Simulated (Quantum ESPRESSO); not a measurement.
NbRu:

```
Ru Nb
1.0
     3.00000    0.00000    0.00000
     0.00000    3.00000    0.00000
     0.00000    0.00000    3.38000
Ru Nb
1 1
Cartesian
  1.5000 1.5000 1.6900
  0.0000 0.0000 0.0000
```

Base run:

| Item | Value |
| --- | --- |
| Program | Quantum ESPRESSO 7.5 |
| Functional | PBEsol |
| Potentials or basis | PseudoDojo 0.4.1 SR PBEsol standard |
| Cutoff | 1143 eV |
| Density cutoff | 4572 eV |
| k mesh | 9 × 9 × 8 |
| Occupations | fermi-dirac, width 0.05 eV |
| Spin | no spin polarisation |

Its results: band gap on the k mesh none (metal or under the smearing width); pressure 5.0 GPa.

The run is repeated on the same cell with these changes: potentials or basis from PseudoDojo 0.4.1 SR PBEsol standard to PseudoDojo 0.4 FR PBEsol standard; spin from no spin polarisation to spin-orbit coupling, no magnetisation. What comes out?

Band gap on the k mesh none (metal or under the smearing width); pressure 5.4 GPa.

Not every run made on this cell is shown here.

Wall time of the runs with 2 atoms in the input: PBEsol band structure, 65 s; PBEsol band structure with spin-orbit coupling, 4.9 min. They ran on 2 MPI ranks of Arm Neoverse V1. The times give a sense of scale, and aren't a controlled comparison. The hosts were shared with other jobs.
